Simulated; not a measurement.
# KMnAs (P4/nmm): equation of state

An exercise on one series of results from a longer session: the logs are not shown, and one member is left open.

Computed with an electronic-structure code (DFT PBE, scalar-relativistic, plane waves, PAW, unless a step's input says otherwise).

## Starting point

It takes space group P4/nmm (No. 129, tetragonal). The conventional cell has a = 4.275 Å, b = 4.275 Å, c = 8.117 Å, α = 90.00°, β = 90.00°, γ = 90.00°. K (site symmetry 4mm) has 4 As at 3.32 Å and 4 Mn at 3.52 Å as nearest neighbours. Around Mn (site symmetry -4m2) lie 4 As at 2.56 Å. As (site symmetry 4mm) is surrounded by 4 Mn at 2.56 Å and 4 K at 3.32 Å.

As a file:

```xyz
6
Lattice="4.2749 0.0000 0.0000 0.0000 4.2749 0.0000 0.0000 0.0000 8.1170" Properties=species:S:1:pos:R:3 pbc="T T T"
K     2.1374    0.0000    5.3211
K     0.0000    2.1374    2.7959
Mn    2.1374    2.1374    0.0000
Mn    0.0000    0.0000    0.0000
As    2.1374    0.0000    1.4130
As    0.0000    2.1374    6.7040
```

An earlier run at PBE left this cell at 24.723 Å³/atom and 0.01 GPa (10×10×4 mesh). The large moments point both ways and cancel.

Volume factors to run: 0.980, 1.020, 0.960, 1.040.

The first run:

input.yaml

```yaml
crystal:
  lattice:
    - [4.2461899394, 0.0, 0.0]
    - [0.0, 4.2461899394, 0.0]
    - [0.0, 0.0, 8.0625238193]
  atoms:
    - { symbol: K, position: [0.5, 0.0, 0.6555470149] }
    - { symbol: K, position: [0.0, 0.5, 0.3444529851] }
    - { symbol: Mn, position: [0.5, 0.5, 0.0], spin: 3.99 }
    - { symbol: Mn, position: [0.0, 0.0, 0.0], spin: -3.99 }
    - { symbol: As, position: [0.5, 0.0, 0.1740759278] }
    - { symbol: As, position: [0.0, 0.5, 0.8259240722] }
basis:
  ecutwfc: 420
  ecutrho_ratio: 4
kpoints:
  mp_grid: { grid: [10, 10, 4] }
hamiltonian:
  xc: pbe
scf:
  occupations: { method: gaussian, width: 0.05 }
output:
  forces: true
  stress: true
  eigenvalues: true
  populations: true
magnetization:
  spin_polarized: true
relax:
  f_tol: 0.01
  max_steps: 40
  cell: { stress_tol: 0.1, fix: [volume] }
```

Launch:

```console
> dft run input.yaml --threads 4 --pin off --max-ram 10240MiB --backend cpu --events-out ev --progress --plain --runs-dir out
```

Steps of the session up to this table: Scaling the volume by 0.980; Volume × 1.020; Volume × 0.960; Scaling the volume by 1.040.

One of the session's tables, all rows but one given; the rest of the session is left out.

It belongs to the step «The fit». 

| volume (Å³/atom) | energy (meV/atom) | pressure (GPa) | gap (eV) | moment of atom 3 (μB) |
| --- | --- | --- | --- | --- |
| 23.734 | 2.76 | 0.97 | 0.62 | 3.59 |
| 24.228 | ? | ? | ? | ? |
| 24.723 | 0.00 | 0.01 | 0.52 | 3.63 |
| 25.217 | 0.54 | -0.36 | 0.46 | 3.65 |
| 25.711 | 1.74 | -0.48 | 0.33 | 3.64 |

Estimate the missing values for volume (Å³/atom) = 24.228.

Worked estimate for «energy (meV/atom)». A straight line through the neighbours (23.734, 2.76) and (24.723, 0.00) gives 2.76 + (0.00 − 2.76) × (24.228 − 23.734) / (24.723 − 23.734) = 1.38; a parabola fitted to 3 rows on both sides gives 0.74.

**Answer.** energy (meV/atom): 0.64; pressure (GPa): 0.44; gap (eV): 0.57; moment of atom 3 (μB): 3.61. In «energy (meV/atom)» the line misses by +0.74 and the parabola by +0.10.

To keep in mind: Warnings in the runs' records: stability check not made.

Cost: 5 of the runs behind this (inputs of 6 atoms) needed 92 s to 2.3 min of wall time each (median 2.1 min), on 4 threads of Intel Xeon at 2.7 GHz. The hosts were shared, and the program was a development build.
